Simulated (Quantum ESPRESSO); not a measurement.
# NiPt (P4/mmm) in Quantum ESPRESSO: a series of runs

The runs below take NiPt through single point, with PBEsol+U.

Everything below comes from runs of Quantum ESPRESSO 7.5. Logs are shortened: lines on timing, memory, paths and dates and some standing lists are left out, and cuts for length are marked.

**1. Starting point**

The structure is tetragonal, space group P4/mmm (No. 123). The conventional cell has a = 2.710 Å, b = 2.710 Å, c = 3.578 Å, α = 90.00°, β = 90.00°, γ = 90.00°. Pt (site symmetry 4/mmm) is surrounded by 8 Ni at 2.62 Å and 4 Pt at 2.71 Å. Around Ni (site symmetry 4/mmm) lie 8 Pt at 2.62 Å and 4 Ni at 2.71 Å.

The cell comes from a database or a generator and needn't be the stable form of this composition.

**2. Single point, PBEsol+U, collinear spin, ferromagnetic start**

Input file pw.in:

```
&CONTROL
  calculation = 'scf'
  prefix = 'pwscf'
  outdir = './tmp'
  pseudo_dir = './pseudo'
  tprnfor = .true.
  tstress = .true.
  disk_io = 'nowf'
/
&SYSTEM
  ibrav = 0
  A = 2.70993979
  nat = 2
  ntyp = 2
  ecutwfc = 45
  ecutrho = 360
  nbnd = 28
  occupations = 'smearing'
  smearing = 'fd'
  degauss = 0.00367493
  nspin = 2
  starting_magnetization(1) = 0
  starting_magnetization(2) = 0.0556
/
&ELECTRONS
  conv_thr = 4d-10
  electron_maxstep = 120
  mixing_beta = 0.3
/
ATOMIC_SPECIES
Pt   195.0840 pt_pbesol_v1.4.uspp.F.UPF
Ni    58.6934 ni_pbesol_v1.4.uspp.F.UPF
CELL_PARAMETERS alat
   1.0000000015    0.0000000000    0.0000000000
   0.0000000000    1.0000000015    0.0000000000
   0.0000000000    0.0000000000    1.3204426213
ATOMIC_POSITIONS alat
Pt     0.0000000000    0.0000000000    0.0000000000
Ni     0.5000000008    0.5000000008    0.6602213107
K_POINTS automatic
8 8 7 0 0 0
HUBBARD {ortho-atomic}
U Pt-5d 6.0
U Ni-3d 6.0
```

Potentials or basis: GBRV 1.5 PBEsol.

Command:

```sh
OMP_NUM_THREADS=1 mpirun -n 2 pw.x -nk 2 -in pw.in > pw.out
```

pw.out:

```text
This program is part of the open-source Quantum ESPRESSO suite
     for quantum simulation of materials; please cite
[... 13 lines left out ...]
     --------------------
     sticks:   dense  smooth     PW     G-vecs:    dense   smooth      PW
     Sum         749     373    121                20461     7241    1337

     Using Slab Decomposition

     bravais-lattice index     =            0
     lattice parameter (alat)  =       5.1210  a.u.
     unit-cell volume          =     177.3352 (a.u.)^3
     number of atoms/cell      =            2
     number of atomic types    =            2
     number of electrons       =        34.00
     number of Kohn-Sham states=           28
     kinetic-energy cutoff     =      45.0000  Ry
     charge density cutoff     =     360.0000  Ry
     scf convergence threshold =      4.0E-10
     mixing beta               =       0.3000
     number of iterations used =            8  plain     mixing
     Exchange-correlation= SLA  PW   PSX  PSC
                           (   1   4  10   8   0   0   0)
     Hubbard projectors: ortho-atomic
     Hubbard parameters of DFT+U (Dudarev formulation) in eV:
     U(Pt-5d) =  6.0000
     U(Ni-3d) =  6.0000

     Internal variables: lda_plus_u =T, lda_plus_u_kind = 0

     Internal variables: orbital_resolved =F, hub_pot_fix =F, apply_U = F

     celldm(1)=   5.121044  celldm(2)=   0.000000  celldm(3)=   0.000000
     celldm(4)=   0.000000  celldm(5)=   0.000000  celldm(6)=   0.000000

     crystal axes: (cart. coord. in units of alat)
               a(1) = (   1.000000   0.000000   0.000000 )
               a(2) = (   0.000000   1.000000   0.000000 )
               a(3) = (   0.000000   0.000000   1.320443 )

     reciprocal axes: (cart. coord. in units 2 pi/alat)
               b(1) = (  1.000000  0.000000  0.000000 )
               b(2) = (  0.000000  1.000000  0.000000 )
               b(3) = (  0.000000  0.000000  0.757322 )

     PseudoPot. # 1 for Pt read from file:
     pt_pbesol_v1.4.uspp.F.UPF
     Pseudo is Ultrasoft + core correction, Zval = 16.0
     Generated by new atomic code, or converted to UPF format
     Using radial grid of  985 points,  6 beta functions with:
                l(1) =   0
                l(2) =   0
                l(3) =   1
                l(4) =   1
                l(5) =   2
                l(6) =   2
     Q(r) pseudized with  8 coefficients,  rinner =    1.300   1.300   1.300
                                                       1.300   1.300

     PseudoPot. # 2 for Ni read from file:
     ni_pbesol_v1.4.uspp.F.UPF
     Pseudo is Ultrasoft + core correction, Zval = 18.0
     Generated by new atomic code, or converted to UPF format
     Using radial grid of  865 points,  6 beta functions with:
                l(1) =   0
                l(2) =   0
                l(3) =   1
                l(4) =   1
                l(5) =   2
                l(6) =   2
     Q(r) pseudized with 10 coefficients,  rinner =    0.980   0.980   0.980
                                                       0.980   0.980

     atomic species   valence    mass     pseudopotential
     Pt               16.00   195.08400     Pt( 1.00)
     Ni               18.00    58.69340     Ni( 1.00)

     Starting magnetic structure
     atomic species   magnetization
     Pt              0.000
[... 103 lines left out ...]
     occupation matrix ns (before diag.):
       0.950  0.000  0.000  0.000  0.000
       0.000  0.950  0.000  0.000  0.000
[... 39 lines left out ...]
     eigenvectors (columns):
       1.000  0.000  0.000  0.000  0.000
       0.000  1.000  0.000  0.000  0.000
       0.000  0.000  1.000  0.000  0.000
       0.000  0.000  0.000  1.000  0.000
       0.000  0.000  0.000  0.000  1.000
     occupation matrix ns (before diag.):
       0.600  0.000  0.000  0.000  0.000
       0.000  0.600  0.000  0.000  0.000
       0.000  0.000  0.600  0.000  0.000
       0.000  0.000  0.000  0.600  0.000
       0.000  0.000  0.000  0.000  0.600

     Number of occupied Hubbard levels =   17.5000

     Atomic wfc used for Hubbard projectors are orthogonalized

     Starting wfcs are   25 randomized atomic wfcs +    3 random wfcs

     Self-consistent Calculation

     iteration #  1     ecut=    45.00 Ry     beta= 0.30
     Davidson diagonalization with overlap
     ethr =  1.00E-02,  avg # of iterations =  5.3

     =================== HUBBARD OCCUPATIONS ===================
     ------------------------ ATOM    1 ------------------------
     Tr[ns(  1)] (up, down, total) =   4.57928  4.51864  9.09792
     Atomic magnetic moment for atom   1 =   0.06063
     SPIN  1
     eigenvalues:
       0.882  0.882  0.913  0.946  0.955
     eigenvectors (columns):
      -0.000 -0.000  0.000 -0.000 -1.000
      -0.614 -0.790 -0.000  0.000  0.000
      -0.790  0.614 -0.000  0.000  0.000
       0.000  0.000 -0.000  1.000 -0.000
[... 282 lines left out ...]
     iteration # 20     ecut=    45.00 Ry     beta= 0.30
     Davidson diagonalization with overlap
     ethr =  3.16E-12,  avg # of iterations =  1.5

     negative rho (up, down):  9.060E-02 8.804E-02

     Magnetic moment per site  (integrated on atomic sphere of radius R)
     atom   1 (R=0.399)  charge= 13.7797  magn=  0.2414
     atom   2 (R=0.399)  charge= 16.8203  magn=  1.4238

     End of self-consistent calculation

     =================== HUBBARD OCCUPATIONS ===================
     ------------------------ ATOM    1 ------------------------
     Tr[ns(  1)] (up, down, total) =   4.59110  4.32596  8.91705
     Atomic magnetic moment for atom   1 =   0.26514
     SPIN  1
     eigenvalues:
       0.886  0.914  0.914  0.929  0.948
     eigenvectors (columns):
      -0.000 -0.000  0.000 -1.000  0.000
      -0.000 -0.635  0.772  0.000  0.000
      -0.000 -0.772 -0.635  0.000  0.000
       1.000 -0.000  0.000 -0.000 -0.000
       0.000  0.000  0.000  0.000  1.000
     occupation matrix ns (before diag.):
       0.929 -0.000 -0.000  0.000  0.000
      -0.000  0.914 -0.000  0.000  0.000
[... 39 lines left out ...]
     eigenvectors (columns):
       0.000  0.000  0.000 -0.000  1.000
       0.506  0.863 -0.000  0.000 -0.000
       0.863 -0.506 -0.000  0.000 -0.000
      -0.000 -0.000 -0.000  1.000  0.000
      -0.000  0.000 -1.000 -0.000  0.000
     occupation matrix ns (before diag.):
       0.980 -0.000 -0.000  0.000  0.000
      -0.000  0.270 -0.000  0.000  0.000
      -0.000 -0.000  0.270  0.000  0.000
       0.000  0.000  0.000  0.968 -0.000
       0.000  0.000  0.000 -0.000  0.954

     Number of occupied Hubbard levels =   17.2522

     Number of k-points >= 100: set verbosity='high' to print the bands.

     the Fermi energy is    19.7815 ev

!    total energy              =    -553.21433657 Ry
     estimated scf accuracy    <          1.2E-10 Ry
     smearing contrib. (-TS)   =      -0.00048873 Ry
     internal energy E=F+TS    =    -553.21384784 Ry

     The total energy is F=E-TS. E is the sum of the following terms:
     one-electron contribution =    -226.14081084 Ry
     hartree contribution      =     139.71843613 Ry
     xc contribution           =     -92.09763375 Ry
     ewald contribution        =    -375.03234443 Ry
     Hubbard energy            =       0.33850505 Ry

     total magnetization       =     1.59 Bohr mag/cell
     absolute magnetization    =     1.78 Bohr mag/cell

     convergence has been achieved in  20 iterations

     negative rho (up, down):  9.060E-02 8.804E-02

     Forces acting on atoms (cartesian axes, Ry/au):

     atom    1 type  1   force =     0.00000000    0.00000000    0.00000000
     atom    2 type  2   force =     0.00000000    0.00000000    0.00000000

     Total force =     0.000000     Total SCF correction =     0.000000

     Computing stress (Cartesian axis) and pressure

     negative rho (up, down):  9.060E-02 8.804E-02
          total   stress  (Ry/bohr**3)                   (kbar)     P=      130.51
   0.00097875   0.00000000   0.00000000          143.98        0.00        0.00
   0.00000000   0.00097875   0.00000000            0.00      143.98        0.00
   0.00000000   0.00000000   0.00070415            0.00        0.00      103.58

=------------------------------------------------------------------------------=
   JOB DONE.
=------------------------------------------------------------------------------=
```

It took 37 s on 2 MPI ranks of AMD EPYC 7R43 (Zen 3), shared host; peak memory 0.24 GiB.

What came out:

```yaml
Free_energy: -7526.8645 eV
Pressure: 13.1 GPa
Band_gap_on_the_k_mesh: none (metal or under the smearing width)
Net_moment: 1.59 μB per cell
Absolute_moment: 1.78 μB per cell
Site_moments: Pt +0.24; Ni +1.42 μB
Valence_electrons_inside_the_program's_atomic_spheres: Pt 13.78; Ni 16.82
```

Levels at points of the mesh, in eV from the Fermi level:
Spin up:
```tsv
k point	band 15	band 16	band 17	band 18	band 19	band 20	band 21	band 22
(0.00, 0.00, 0.00)	-4.10	-2.03	-2.03	-1.58	3.17	11.18	11.87	11.87
(0.00, -0.50, 0.00)	-4.89	-3.81	-2.48	-1.42	2.16	11.09	11.36	14.01
(-0.50, -0.50, 0.00)	-2.81	-2.08	0.08	1.84	1.84	8.40	9.75	11.16
```
Spin down:
| k point | band 14 | band 15 | band 16 | band 17 | band 18 | band 19 |
| --- | --- | --- | --- | --- | --- | --- |
| (0.00, 0.00, 0.00) | -2.81 | -2.81 | -1.15 | 1.53 | 1.53 | 3.28 |
| (0.00, -0.50, 0.00) | -3.51 | -1.91 | -0.81 | -0.64 | 0.68 | 2.57 |
| (-0.50, -0.50, 0.00) | -1.39 | 0.96 | 1.69 | 1.69 | 1.85 | 1.85 |

Eigenvalues of the final occupation matrices:
| site | spin | trace | eigenvalues |
| --- | --- | --- | --- |
| Pt 1 5d | 1 | 4.59 | 0.89 0.91 0.91 0.93 0.95 |
| Pt 1 5d | 2 | 4.33 | 0.78 0.85 0.85 0.92 0.92 |
| Ni 2 3d | 1 | 4.89 | 0.98 0.98 0.98 0.98 0.99 |
| Ni 2 3d | 2 | 3.44 | 0.27 0.27 0.95 0.97 0.98 |

Caveat: the U is typed as a test and isn't derived for this compound. The state reached can hang on the start; a lower one may exist.

**3. Single point, PBEsol+U, collinear spin, ferromagnetic start**

pw.in, as its differences from that of step 2:

```diff
@@ -42,3 +42,3 @@
 HUBBARD {ortho-atomic}
-U Pt-5d 6.0
-U Ni-3d 6.0
+U Pt-5d 8.0
+U Ni-3d 8.0
```

Potentials or basis: GBRV 1.5 PBEsol.

Command:

```sh
OMP_NUM_THREADS=1 mpirun -n 2 pw.x -nk 2 -in pw.in > pw.out
```

Run time: 34 s. Hardware: 2 MPI ranks of AMD EPYC 7R43 (Zen 3), shared host; peak memory 0.24 GiB.

It converged, with:

- Free energy: -7525.4635 eV
- Pressure: 21.2 GPa
- Band gap on the k mesh: none (metal or under the smearing width)
- Net moment: 1.74 μB per cell
- Absolute moment: 1.91 μB per cell
- Site moments: Pt +0.18; Ni +1.63 μB
- Valence electrons inside the program's atomic spheres: Pt 13.86; Ni 16.74

Stress tensor (GPa, compression positive):
```
23.19  0.00  0.00
 0.00 23.19  0.00
 0.00  0.00 17.18
```

Levels at points of the mesh, in eV from the Fermi level:
Spin up:
| k point | band 15 | band 16 | band 17 | band 18 | band 19 | band 20 | band 21 | band 22 |
| --- | --- | --- | --- | --- | --- | --- | --- | --- |
| (0.00, 0.00, 0.00) | -5.37 | -2.72 | -2.72 | -2.14 | 2.95 | 11.02 | 11.62 | 11.62 |
| (0.00, -0.50, 0.00) | -6.03 | -4.35 | -2.97 | -2.07 | 1.92 | 10.83 | 11.11 | 13.73 |
| (-0.50, -0.50, 0.00) | -3.88 | -3.07 | -0.37 | 1.61 | 1.61 | 8.35 | 9.39 | 10.80 |
Spin down:
| k point | band 14 | band 15 | band 16 | band 17 | band 18 | band 19 |
| --- | --- | --- | --- | --- | --- | --- |
| (0.00, 0.00, 0.00) | -3.26 | -3.26 | -1.84 | 1.94 | 1.94 | 3.12 |
| (0.00, -0.50, 0.00) | -4.14 | -2.52 | -1.56 | -0.09 | 1.25 | 2.36 |
| (-0.50, -0.50, 0.00) | -2.46 | 0.62 | 1.67 | 1.67 | 2.08 | 2.08 |

Eigenvalues of the final occupation matrices:
| site | spin | trace | eigenvalues |
| --- | --- | --- | --- |
| Pt 1 5d | 1 | 4.62 | 0.90 0.92 0.92 0.93 0.95 |
| Pt 1 5d | 2 | 4.42 | 0.81 0.88 0.88 0.93 0.93 |
| Ni 2 3d | 1 | 4.93 | 0.98 0.98 0.98 0.98 0.99 |
| Ni 2 3d | 2 | 3.27 | 0.17 0.17 0.97 0.98 0.99 |

Caveat: the U is typed as a test and isn't derived for this compound.
